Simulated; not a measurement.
The system is YbP.

```
CELL_PARAMETERS angstrom
0.00000 2.77575 2.77575
2.77575 0.00000 2.77575
2.77575 2.77575 0.00000
ATOMIC_POSITIONS crystal
Yb 0.50000 0.50000 0.50000
P 0.00000 0.00000 0.00000
```

- Program: an electronic-structure code
- Task: relaxation of cell and atoms
- Functional: PBEsol
- Dispersion: D4
- Potentials or basis: built-in PAW
- Cutoff: 420 eV (not typed: the program's choice for these potentials)
- k mesh: 8 × 8 × 8
- Occupations: fermi-dirac, width 0.05 eV
- Spin: collinear spin, ferromagnetic start
- Starting moments: [1.0, 0.0] μB

At the start: volume 21.39 Å³/atom.

Task: Where does the relaxation end?

Result: It ends after 5 steps and the volume is 20.55 Å³/atom (-3.9 %); space group Fm-3m (No. 225, to 0.05 Å); moment 0.00 μB per cell.

Step by step:
```csv
step,energy change (eV),largest force (eV/Å),volume (Å³)
1,0.0000,0.0000,42.77
2,-0.0088,0.0000,40.02
3,-0.0156,0.0000,41.16
4,-0.0156,0.0000,41.09
5,-0.0154,0.0000,41.09
```

Final structure:
```yaml
crystal:
  lattice:
    - [0.00000, 2.73896, 2.73896]
    - [2.73896, 0.00000, 2.73896]
    - [2.73896, 2.73896, 0.00000]
  atoms:
    - { symbol: Yb, position: [0.50000, 0.50000, 0.50000] }
    - { symbol: P, position: [0.00000, 0.00000, 0.00000] }
```

Caveat: the plane-wave basis is chosen anew once the cell has moved, so the energies of steps on either side of that aren't comparable; without U or exact exchange the f levels are misplaced, which can close gaps and shift moments and volumes; the PAW data sets come from PBE, with cores solved anew for the run's functional, which leaves a small shift of forces and pressure; the starting moments weren't kept.

Time and hardware: the PBEsol+D4 cell relaxation behind this (2 atoms in its input) needed 13 s of wall time on 2 threads of Arm Neoverse V1, with a peak memory of 0.34 GiB. Command: `dft run input.yaml --threads 2 --pin off --max-ram 5632MiB --backend cpu --events-out ev --progress --plain --runs-dir out`. The host was shared with other jobs. The program was a development build.
